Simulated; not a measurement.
# LaB2C2 (P4/mbm): a single-point run

Aim: a sound single-point run of LaB2C2 (P4/mbm). The structure is shown as the input types it.

Program: an electronic-structure code. Level of theory: Kohn-Sham DFT, with the functional, basis and potentials that each input names (as first typed). These are calculated values, not measurements.

## 1. Starting point

Symmetry: P4/mbm, No. 127, tetragonal system. Conventional cell: a = 5.399 Å, b = 5.399 Å, c = 3.992 Å, α = 90.00°, β = 90.00°, γ = 90.00°. La (site symmetry 4/m) is surrounded by 8 C at 2.84 Å and 8 B at 2.89 Å. B (site symmetry m2m) has 3 C at 1.54 to 1.62 Å as nearest neighbours. Around C (site symmetry m2m) lie 3 B at 1.54 to 1.62 Å.

Structure file:

```cif
data_structure
_symmetry_space_group_name_H-M 'P4/mbm'
_symmetry_Int_Tables_number 127
_cell_length_a 5.3988
_cell_length_b 5.3988
_cell_length_c 3.9920
_cell_angle_alpha 90.000
_cell_angle_beta 90.000
_cell_angle_gamma 90.000
_cell_volume 116.36
loop_
_atom_site_label
_atom_site_type_symbol
_atom_site_symmetry_multiplicity
_atom_site_Wyckoff_symbol
_atom_site_fract_x
_atom_site_fract_y
_atom_site_fract_z
_atom_site_occupancy
La1 La 2 a 0.00000 0.00000 0.00000 1
B1 B 4 h 0.36204 0.86204 0.50000 1
C1 C 4 h 0.16091 0.66091 0.50000 1
```

## 2. The run

input.yaml reads:

```yaml
crystal:
  lattice:
    - [5.3988468688, 0.0, 0.0]
    - [0.0, 5.3988468688, 0.0]
    - [0.0, 0.0, 3.9919683447]
  atoms:
    - { symbol: La, position: [0.0, 0.0, 0.0] }
    - { symbol: La, position: [0.5, 0.5, 0.0] }
    - { symbol: B, position: [0.3620411354, 0.8620411354, 0.5] }
    - { symbol: B, position: [0.1379588646, 0.3620411354, 0.5] }
    - { symbol: B, position: [0.6379588646, 0.1379588646, 0.5] }
    - { symbol: B, position: [0.8620411354, 0.6379588646, 0.5] }
    - { symbol: C, position: [0.1609139522, 0.6609139522, 0.5] }
    - { symbol: C, position: [0.3390860478, 0.1609139522, 0.5] }
    - { symbol: C, position: [0.8390860478, 0.3390860478, 0.5] }
    - { symbol: C, position: [0.6609139522, 0.8390860478, 0.5] }
basis:
  ecutwfc: 420
  ecutrho_ratio: 4
kpoints:
  mp_grid: { grid: [6, 6, 6] }
hamiltonian:
  xc: pbe
  hubbard: { sites: [{ species: La, l: f, u_eff: 40.0 }] }
scf:
  occupations: { method: gaussian, width: 0.05 }
  max_iter: 80
output:
  forces: true
  stress: true
```

The run is started by

```console
$ dft run input.yaml --threads 4 --pin off --max-ram 8192MiB --backend cpu --events-out ev --progress --plain --runs-dir out
```

**Question.** How will this run end, and is anything wrong with its input?

The program finished normally, with warnings (filled band counts differ across k points). That alone doesn't make the input a sound one.

The suspect setting: hamiltonian.hubbard.sites is [{species: La, l: f, u_eff: 40.0}]. The Hubbard parameter is far from any physical value.

The test: delete hamiltonian.hubbard.sites.

Of two timed runs behind this (inputs of 10 atoms), the shorter needed 9.8 s of wall time and the longer 25 s, on 4 threads of Arm Neoverse N1. For example: PBE single point, 25 s. The hosts were shared with other jobs. The program was a development build.
